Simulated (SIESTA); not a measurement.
ZnCdSeS under changes of volume

One of the cells (24.940 Å³/atom); the others are scaled copies at fixed shape and fractional positions:

```xyz
4
Lattice="4.1075 0.0000 0.0000 -2.0538 3.5572 0.0000 0.0000 0.0000 6.8276" Properties=species:S:1:pos:R:3 pbc="T T T"
Cd    0.0000    0.0000    3.5297
Se    0.0000    2.3715    2.4140
Zn    0.0000    2.3715    6.7560
S     0.0000    0.0000    6.0900
```

The cell comes from a database or a generator and needn't be the stable form of this composition.

```yaml
Program: SIESTA 5.4.2
Functional: PBEsol
Potentials_or_basis: PseudoDojo 0.4 standard (PBEsol files)
Basis: DZP (energy shift 0.003 Ry; two zetas on semicore shells)
Grid_cutoff: 800 Ry
Energy_shift: 0.003 Ry
k_mesh: 8 × 8 × 4
Occupations: fermi-dirac, width 0.05 eV
Spin: no spin polarisation
```

| volume (Å³/atom) | energy over the lowest point (meV/atom) | pressure (GPa) | gap on the mesh (eV) | largest force (eV/Å) |
| --- | --- | --- | --- | --- |
| 23.444 | 0.00 | 0.7 | 0.87 | 0.159 |
| 23.943 | 0.03 | -0.7 | 0.79 | 0.101 |
| 24.442 | 4.25 | -1.9 | 0.72 | 0.094 |
| 24.940 | 11.95 | -3.0 | 0.66 | 0.134 |
| 25.439 | 22.73 | -3.9 | 0.59 | 0.164 |
| 25.938 | ? | ? | ? | ? |
| 26.437 | 52.45 | -5.5 | 0.47 | 0.206 |

Question: What does the run at 25.938 Å³/atom give?

Answer: Energy over the lowest point 36.33 meV/atom; pressure -4.8 GPa; gap on the mesh 0.53 eV; largest force 0.183 eV/Å.

Worked out: A Birch-Murnaghan fit of order 3 (a polynomial in V^(-2/3)) to the other rows has its minimum at 23.68 Å³/atom with B0 = V·E''(V) = 66 GPa and B' = 5.0 at fixed shape and positions, which overstates the stiffness. It gives 36.39 meV/atom at 25.938 Å³/atom, against the run's 36.33, and -dE/dV = -4.8 GPa, against -4.8. A straight line through the other rows of the gap, of slope -3.31 eV per unit of ln V (its deformation potential), gives 0.53 eV, against the run's 0.53.

Energies are extrapolated to zero smearing.

Caveats: short orbitals over semicore shells can move pressures by several GPa; the valence orbitals were made in a potential fitted to the semicore shell under them, which widens gaps by tenths of an eV or more; the basis of atomic orbitals isn't converged, which shifts pressures, moduli and gaps.

A mesh can miss the band edges. Spin-orbit coupling on Cd, Se is left out.

Run times: 7 timed runs behind this (PBEsol single point; inputs of 4 atoms) took 71 to 77 s of wall time each (median 72 s), on one thread of Intel Xeon 6975P-C (Granite Rapids). Launch command of the longest: `siesta < ZnCdSeS.fdf > ZnCdSeS.out 2>&1`. The hosts were shared with other jobs, which can slow a run.
